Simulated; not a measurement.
Pressure against volume: CdTe

Space group P3_121 (No. 152). a = 4.625 Å, b = 4.625 Å, c = 10.500 Å, α = 90.00°, β = 90.00°, γ = 120.00°
| atom | site | symmetry | x | y | z |
| --- | --- | --- | --- | --- | --- |
| Cd | 3a | .2. | 0.0000 | 0.4936 | 0.6667 |
| Te | 3b | .2. | 0.0000 | 0.4971 | 0.1667 |

The runs use the primitive cell with vectors (4.625, 0.000, 0.000), (-2.312, 4.005, 0.000), (0.000, 0.000, 10.500) Å, to which the k mesh refers.

Structure from Materials Project entry mp-1492 (possibly hypothetical), not relaxed further.

Spin–orbit coupling is left out, though it moves levels of the heavy atoms by tenths of an eV or more.

Methods: DFT, PBEsol, all-electron LAPW, scalar-relativistic; DFT, PBEsol, PAW with the program's default frozen-core files, scalar-relativistic.

For LAPW: a Γ-centred 9×9×4 k mesh, Fermi–Dirac smearing of 0.03 eV, basis error target 0.5 meV/atom, no spin polarisation. PAW takes a cutoff of 420 eV at this cell (files made with PBE, cores remade for this functional). The runs share mesh, smearing and spin set-up. Plane-wave (PAW) pressures include the program's estimate of the Pulay term.

The cell above is scaled evenly, with fractional coordinates and shape held.

```
V/V(cell)  V (Å³/atom)  P, LAPW (GPa)  P, PAW (GPa)  free energy over the lowest listed, PAW (meV/atom)
   0.9400       30.469          -0.24         -0.25                                                 0.0
   0.9600       31.117          -1.15         -1.16                                                 2.9
   0.9800       31.765          -1.96         -1.97                                                 9.2
   0.9900       32.090          -2.32         -2.33                                                13.6
   1.0000       32.414          -2.67         -2.68                                                18.7
   1.0100       32.738          -3.00         -3.00                                                24.4
   1.0200       33.062          -3.30         -3.31                                                30.8
   1.0400       33.710          -3.86         -3.86                                                45.4
   1.0600       34.359          -4.34         -4.35                                                62.0
```

Cost: 18 timed runs behind this (inputs of 6 atoms) needed 9.4 s to 2.1 min of wall time each (median 58 s), on 2 threads of Intel Xeon Platinum 8488C (Sapphire Rapids) or Intel Xeon Platinum 8559C (Emerald Rapids). Launch command: `dft run input.yaml --threads 2 --pin off --max-ram 8192MiB --backend cpu --events-out ev --progress --plain --runs-dir out`. The hosts were shared with other jobs. The program was a development build.
